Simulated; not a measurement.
**SnSe2: a single-point run**

Wanted: a converged single-point run for SnSe2, and a check of what comes out. The structure is shown as the input types it.

Program: an electronic-structure code. Level of theory: density functional or hybrid calculation with the settings of its input, plane waves (as first typed). These are calculated values, not measurements.

4 further runs of the same task are left out: 4 that didn't finish.

### 1 The system as given

The structure is trigonal, space group P-3m1 (No. 164). The conventional cell has a = 3.825 Å, b = 3.825 Å, c = 6.227 Å, α = 90.00°, β = 90.00°, γ = 120.00°. Around Sn (site symmetry -3m) lie 6 Se at 2.71 Å. Se (site symmetry 3m) has 3 Sn at 2.71 Å as nearest neighbours.

As a file:

```cif
data_structure
_symmetry_space_group_name_H-M 'P-3m1'
_symmetry_Int_Tables_number 164
_cell_length_a 3.8252
_cell_length_b 3.8252
_cell_length_c 6.2271
_cell_angle_alpha 90.000
_cell_angle_beta 90.000
_cell_angle_gamma 120.000
_cell_volume 78.91
loop_
_atom_site_label
_atom_site_type_symbol
_atom_site_symmetry_multiplicity
_atom_site_Wyckoff_symbol
_atom_site_fract_x
_atom_site_fract_y
_atom_site_fract_z
_atom_site_occupancy
Sn1 Sn 1 a 0.00000 0.00000 0.00000 1
Se1 Se 2 d 0.33333 0.66667 0.25308 1
```

### 2 The calculation

input.yaml reads:

```yaml
crystal:
  lattice:
    - [3.8251638404, 0.0, 0.0]
    - [-1.9125819202, 3.3126890594, 0.0]
    - [0.0, 0.0, 6.2270561301]
  atoms:
    - { symbol: Sn, position: [0.0, 0.0, 0.0] }
    - { symbol: Se, position: [0.3333333333, 0.6666666667, 0.2530760434] }
    - { symbol: Se, position: [0.6666666667, 0.3333333333, 0.7469239566] }
kpoints:
  mp_grid: { grid: [6, 6, 2] }
hamiltonian:
  xc: hse06
scf:
  occupations: { method: cold, width: 1.5 }
  n_extra_bands: 4
output:
  forces: true
  stress: true
  eigenvalues: true
```

On the command line:

```
$ dft run input.yaml --threads 4 --pin off --max-ram 3686MiB --backend cpu --events-out ev --progress --plain --runs-dir out
```

**Question.** How will this run end, and is anything wrong with its input?

The program finished normally, with warnings (stress exchange threshold loose, stress scf threshold loose). Its log warns: «output.stress: scf.convergence.dr2_threshold = 1e-7 eV (the SCF's general default) is looser than the 3e-10 eV advised for a printed stress (1e-10 eV for each atom of the ...»

Look at the input: scf.occupations.method is cold; scf.occupations.width is 1.5. The width is far wider than usual, so occupations near the Fermi level are blurred and the entropy term grows.

Run again and compare: delete scf.occupations.width (the default then holds) and set scf.occupations.method to fixed.

Time and hardware: of two timed runs behind this (inputs of 3 atoms), the shorter needed 27 s of wall time and the longer 28 s, on 4 threads of Arm Neoverse N1. Of these: HSE06 single point, 27 s. The hosts were shared, and the program was a development build.
